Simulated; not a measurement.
Input and command of a plane-wave DFT calculation:

```yaml
crystal:
  lattice:
    - [11.1, 0.0, 0.0]
    - [0.0, 11.4, 0.0]
    - [0.0, 0.0, 9.1]
  atoms:
    - { symbol: Zr, position: [0.3866094934, 0.390199382, 0.4777700633], spin: 1.2 }
    - { symbol: S, position: [0.6227290218, 0.390597304, 0.4901656291], spin: 0.4 }
    - { symbol: Zr, position: [0.6238216516, 0.6304659876, 0.5068678351], spin: 1.2 }
    - { symbol: S, position: [0.3848477246, 0.6199617198, 0.504143134], spin: 0.4 }
basis:
  ecutwfc: 420
kpoints:
  mp_grid: { grid: [1, 1, 1] }
hamiltonian:
  xc: pbe
scf:
  occupations: { method: gaussian, width: 0.05 }
output:
  forces: true
  eigenvalues: true
  populations: true
  write_density: true
  write_potential: true
  elf: true
  volumetric_format: npy
magnetization:
  spin_polarized: true
relax:
  adjacent_minimum: "off"
  f_tol: 0.03
  max_steps: 40
```

```bash
dft run input.yaml --threads 4 --pin off --max-ram 11264MiB --backend cpu --events-out ev --progress --plain --runs-dir out
```

Processor: Intel(R) Xeon(R) Platinum 8375C CPU @ 2.90GHz (Ice Lake), 4 threads, on a host shared with other jobs.

Q: Estimate time, memory and problem size.

A: About 49 s on 4 threads of Intel(R) Xeon(R) Platinum 8375C CPU @ 2.90GHz (Ice Lake), on a shared host, peak memory 1 GiB. It solves 24 bands at 1 k points (the mesh reduced by the symmetry that the task leaves, which can be less than the crystal's) with about 22505 plane waves, in 186 SCF iterations over 14 ionic steps.
